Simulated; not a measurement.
# Frozen normal mode in GaN

Method: DFT r2SCAN, scalar-relativistic, plane waves, PAW. The runs took a 500 eV cutoff, a Γ-centred 12×12×6 mesh and Gaussian smearing (0.05 eV). No spin polarisation. Energies are free energies at this smearing, counted from the undisturbed cell; pressure is positive in compression.

Zero of the scan (as given, not relaxed at this level; it stands at 1.1 GPa):

```
Ga N
1.0
     3.18000    0.00000    0.00000
    -1.59000    2.75396    0.00000
     0.00000    0.00000    5.16600
Ga N
2 2
Direct
  0.33333 0.66667 0.00000
  0.66667 0.33333 0.50000
  0.33333 0.66667 0.37500
  0.66667 0.33333 0.87500
```

A zone-centre mode of this cell is frozen in: each atom moves by x times its row below, so x is the largest displacement.
```
atom ux uy uz
 Ga1  -0.707  -0.707  0.000
 Ga2   0.707   0.707  0.000
  N3   0.572   0.572  0.000
  N4  -0.572  -0.572  0.000
```

```
  x (Å)  ΔE (meV/cell) force along the mode (eV/Å) pressure (GPa) gap on the mesh (eV)
-0.1200           81.6                         1.36             0.7                  2.27
-0.0900           46.0                         1.02             0.8                  2.30
-0.0600           20.5                         0.68             1.0                  2.33
-0.0300            5.1                         0.34             1.0                  2.36
 0.0000            0.0                         0.00             1.1                  2.38
 0.0300            5.2                        -0.35             1.1                  2.36
 0.0600           20.9                        -0.70             1.0                  2.32
 0.0900           47.4                        -1.06             0.9                  2.28
 0.1050           64.7                        -1.25             0.8                  2.26
 0.1200           84.9                        -1.44             0.7                  2.24
```

Run times: 10 of the runs behind this (r2SCAN single point; inputs of 4 atoms) took 5.3 to 13 s of wall time each (median 11 s), on 2 threads of AMD EPYC 9R45 (Zen 5) or Intel Xeon 6975P-C (Granite Rapids). Launch command: `dft run input.yaml --threads 2 --pin off --max-ram 5120MiB --backend cpu --events-out ev --progress --plain --runs-dir out`. The hosts were shared, and the program was a development build.
